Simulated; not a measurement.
Ti2O: the effect of exact exchange

The system is Ti2O.

```
CELL_PARAMETERS angstrom
2.91940 0.00000 0.00000
-1.45970 2.52827 0.00000
0.00000 0.00000 4.71300
ATOMIC_POSITIONS crystal
Ti 0.33333 0.66667 0.72126
Ti 0.66667 0.33333 0.27874
O 0.00000 0.00000 0.00000
```

Alike in all runs:

| Property | Result |
| --- | --- |
| Program | unnamed code |
| Task | single point |
| Functional | HSE06 form with a typed share of exact exchange |
| Potentials or basis | built-in PAW |
| Cutoff | 420 eV (not typed: the program's choice for these potentials) |
| k mesh | 5 × 5 × 3 |
| Occupations | fermi-dirac, width 0.05 eV |
| Spin | no spin polarisation |

```csv
exact exchange,pressure (GPa),largest force (eV/Å)
0.05,10.8,1.04
0.1,9.6,1.00
0.15,8.4,0.95
0.2,7.2,0.90
0.25,?,?
0.3,4.9,0.80
0.4,2.7,0.69
0.5,0.6,0.58
```

**Question.** What does the run with exact exchange 0.25 give?

**Answer.** Pressure 6.0 GPa; largest force 0.85 eV/Å.

Worked out: A straight line through the other rows of the pressure, of slope -22.7 GPa per unit of exact exchange, gives 6.2 GPa, against the run's 6.0. A straight line through the other rows of the largest force, of slope -1.03 eV/Å per unit of exact exchange, gives 0.84 eV/Å, against the run's 0.85.

Caveats: all runs use coarse meshes; the PAW data sets come from PBE, with cores solved anew for the run's functional, which leaves a small shift of forces and pressure; the thresholds are loose for stress; forces of over 1 eV/Å show positions far from the minimum, so gaps and moduli don't describe the material at rest (some runs).

Runs at the PBE level aren't shown here.

Time and hardware: 8 timed runs behind this (inputs of 3 atoms) needed 8.7 to 13 s of wall time each (median 12 s), on 2 threads of Arm Neoverse V1 or Intel Xeon Platinum 8559C (Emerald Rapids). Launch command: `dft run input.yaml --threads 2 --pin off --max-ram 5632MiB --backend cpu --events-out ev --progress --plain --runs-dir out`. The hosts were shared, and the program was a development build.
